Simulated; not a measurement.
## Ti3Sn under changes of volume

One of the cells (18.054 Å³/atom); the others are scaled copies at fixed shape and fractional positions:

```xyz
4
Lattice="0.0000 3.3052 3.3052 3.3052 0.0000 3.3052 3.3052 3.3052 0.0000" Properties=species:S:1:pos:R:3 pbc="T T T"
Sn    3.3052    3.3052    3.3052
Ti    0.0000    0.0000    0.0000
Ti    1.6526    1.6526    1.6526
Ti    4.9578    4.9578    4.9578
```

Measurements of this composition are mostly on another form, of space group No. 194.

```yaml
Program: an electronic-structure code
Functional: PBEsol
Potentials_or_basis: all-electron LAPW, scalar-relativistic
Cutoff: 232 eV (chosen from the basis error)
Basis_error_allowed: 0.001 eV/atom
k_mesh: 7 × 7 × 7
Occupations: fermi-dirac, width 0.05 eV
Spin: no spin polarisation
```

| volume (Å³/atom) | energy over the lowest point (meV/atom) | pressure (GPa) |
| --- | --- | --- |
| 16.970 | ? | ? |
| 17.331 | 0.00 | -0.6 |
| 17.693 | 4.29 | -3.1 |
| 18.054 | 13.75 | -5.2 |
| 18.415 | 27.88 | -7.2 |
| 18.776 | 46.17 | -8.9 |
| 19.137 | 68.23 | -10.5 |

Task: What does the run at 16.970 Å³/atom give?

Result: Energy over the lowest point 1.46 meV/atom; pressure 2.1 GPa.

Worked out: A Birch-Murnaghan fit of order 3 (a polynomial in V^(-2/3)) to the other rows has its minimum at 17.24 Å³/atom, just outside them, with B0 = V·E''(V) = 126 GPa and B' = 4.2. It gives 1.50 meV/atom at 16.970 Å³/atom, against the run's 1.46, and -dE/dV = 2.0 GPa, against 2.1.

Energies are extrapolated to zero smearing.

Time and hardware: 7 timed runs behind this (PBEsol single point; inputs of 4 atoms) took 13 to 14 s of wall time each (median 14 s), on 2 threads of Intel Xeon Platinum 8175M (Skylake/Cascade Lake). Launch command: `dft run input.yaml --threads 2 --pin off --max-ram 8192MiB --backend cpu --events-out ev --progress --plain --runs-dir out`. The hosts were shared, and the program was a development build.
